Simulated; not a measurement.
The system is CuO.

```xyz
4
Lattice="2.3056 -1.7296 0.0728 2.3158 1.7435 0.0481 -0.7081 -0.0390 5.1291" Properties=species:S:1:pos:R:3 pbc="T T T"
Cu    1.1008    0.8093    0.3341
Cu    1.1067   -0.5643    2.4735
O     1.8111   -0.4788    1.4095
O     1.8512    0.1962    3.6580
```

The cell isn't the ideal one: all atoms moved at random, sigma 0.25 Å a component, cell strained at random, sigma 0.03.

```yaml
Program: an electronic-structure code
Task: relaxation of cell and atoms
Functional: PBE
Potentials_or_basis: built-in PAW
Cutoff: "420 eV (not typed: the program's choice for these potentials)"
k_mesh: 10 × 10 × 5
Occupations: fermi-dirac, width 0.05 eV
Spin: no spin polarisation
```

At the start: volume 10.33 Å³/atom.

Problem. Where does the relaxation end?

Solution. It ends after 26 steps and the volume is 11.20 Å³/atom (+8.5 %); space group P4_2/mmc (No. 131, to 0.05 Å).

Step by step:
| step | energy change (eV) | largest force (eV/Å) | volume (Å³) |
| --- | --- | --- | --- |
| 1 | 0.0000 | 42.0170 | 41.31 |
| 2 | -6.2033 | 14.2779 | 44.12 |
| 3 | -7.9781 | 6.7639 | 44.64 |
| 4 | -8.9480 | 2.2442 | 45.01 |
| 5 | -9.1548 | 0.4174 | 45.80 |
| 6 | -9.1831 | 0.3699 | 43.84 |
| 7 | -9.1961 | 0.1591 | 45.33 |
| 8 | -9.2128 | 0.2055 | 45.29 |
| 9 | -9.3034 | 0.7991 | 45.43 |
| 10 | -9.4019 | 1.3499 | 45.46 |
| 11 | -9.5429 | 1.5268 | 44.38 |
| 12 | -9.7010 | 0.0425 | 43.97 |
| 13 | -9.7032 | 0.0020 | 43.92 |
| 14 | -9.7035 | 0.0018 | 43.94 |
| 15 | -9.7415 | 0.0015 | 43.94 |
| 16 | -9.7582 | 0.0058 | 44.11 |
| 17 | -9.7607 | 0.0023 | 44.59 |
| 18 | -9.7605 | 0.0003 | 44.65 |
| 19 | -9.7704 | 0.0010 | 44.65 |
| 20 | -9.7729 | 0.0007 | 44.76 |
| 21 | -9.7730 | 0.0007 | 44.79 |
| 22 | -9.7745 | 0.0007 | 44.79 |
| 23 | -9.7748 | 0.0002 | 44.80 |
| 24 | -9.7749 | 0.0002 | 44.80 |
| 25 | -9.7749 | 0.0002 | 44.81 |
| 26 | -9.7750 | 0.0002 | 44.81 |

Final structure:
```
Cu O
1.0
     2.08349   -2.08201    0.16356
     2.08042    2.08488    0.16637
    -0.40617   -0.00435    5.13249
Cu O
2 2
Cartesian
  1.0402 1.0424 0.0832
  0.8386 -1.0432 2.6480
  1.9803 0.0004 1.4481
  1.7775 -0.0019 4.0143
```

Caveat: the plane-wave basis is chosen anew once the cell has moved, so the energies of steps on either side of that aren't comparable; the pressure holds a Pulay correction of +0.6 GPa for the finite cutoff; the run has no spin polarisation.

Time and hardware: a run of the PBE cell relaxation behind this (4 atoms in its input) needed 7.4 min (wall time) on 2 threads of Arm Neoverse V2, with a peak memory of 0.52 GiB. The command was `dft run input.yaml --threads 2 --pin off --max-ram 5632MiB --backend cpu --events-out ev --progress --plain --runs-dir out`. The host was shared, so the time is rough. The program was a development build.
